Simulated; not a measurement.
# Levels of theory for AgNO2 (Imm2)

All numbers come from a plane-wave code. The values are computed, non-magnetic, and not measurements.

AgNO2 (started from an entry of an open crystallographic database), relaxed with r2SCAN+rVV10. It is orthorhombic, Imm2 (No. 44); a = 3.159 Å, b = 6.336 Å, c = 5.114 Å in the conventional setting, 12.80 Å³ an atom. Ag is surrounded by 1 N at 2.26 Å and 6 O at 2.42–2.67 Å; N is surrounded by 2 O at 1.25 Å and 1 Ag at 2.26 Å; O is surrounded by 1 N at 1.25 Å and 3 Ag at 2.42–2.67 Å.

Band edges at fixed r2SCAN+rVV10 geometry:

| level | k mesh | gap (eV) | kind | edges | least direct gap (eV) |
| --- | --- | --- | --- | --- | --- |
| LDA | 10×10×10 | 1.01 | indirect | T → R | 1.43 |
| PBE | 10×10×10 | 1.12 | indirect | T → R | 1.52 |
| PBE+SOC | 10×10×10 | 1.11 | indirect | T → R | 1.51 |
| r2SCAN | 10×10×10 | 1.37 | indirect | T → R | 1.79 |
| HSE06 | 6×6×6 | 2.66 | indirect | T → R | 3.15 |
| DDH-PBE0 | 6×6×6 | 3.08 | indirect | T → R | 3.56 |
| PBE0 | 6×6×6 | 3.42 | indirect | T → R | 3.92 |
| r2SCAN0 | 6×6×6 | 3.64 | indirect | T → R | 4.15 |

PBE, PBE+SOC: smearing of 0.02 eV; the others have fixed occupations.
Wave cutoffs: 420 eV, 500 eV (r2SCAN, r2SCAN0).
Points off the special ones are mesh points or PBE's searched band edges, reused at the other levels. Set aside, since their points miss a band edge that the other levels read or their mesh is too coarse: LC-ωPBE.

The HSE06 gap is indirect, 2.66 eV (T to R), below the direct gap of 3.15 eV at T. Spin-orbit coupling changes the PBE gap by -0.01 eV, to 1.11 eV.

r2SCAN covers 16 % of the step from PBE to HSE06, while HSE06 needs about 6 times r2SCAN's cost (on a coarser mesh). For gaps to 0.1 eV, spin-orbit coupling (up to 0.01 eV here) can be left out. All these functionals give a gap of the same kind, indirect.

Only the levels marked +SOC include spin-orbit coupling.

The meshes of the hybrids are coarse, so their gaps aren't converged to the digits shown.

Timing: 11 timed runs behind this (inputs of 4 atoms) took 21 s to 7.7 min of wall time each (median 4.1 min), on 2 threads (processor not recorded). For example: LDA single point, 21 s; PBE band structure, 25 s; r2SCAN single point, 47 s; PBE0 single point, 4.9 min; HSE06 single point, 4.9 min; r2SCAN0 single point, 7.7 min. Launch command: `dft run input.yaml --threads 2 --pin off --max-ram 2211MiB --backend cpu --events-out ev --progress --plain --runs-dir out`. This isn't a like-for-like benchmark. The program was a development build.
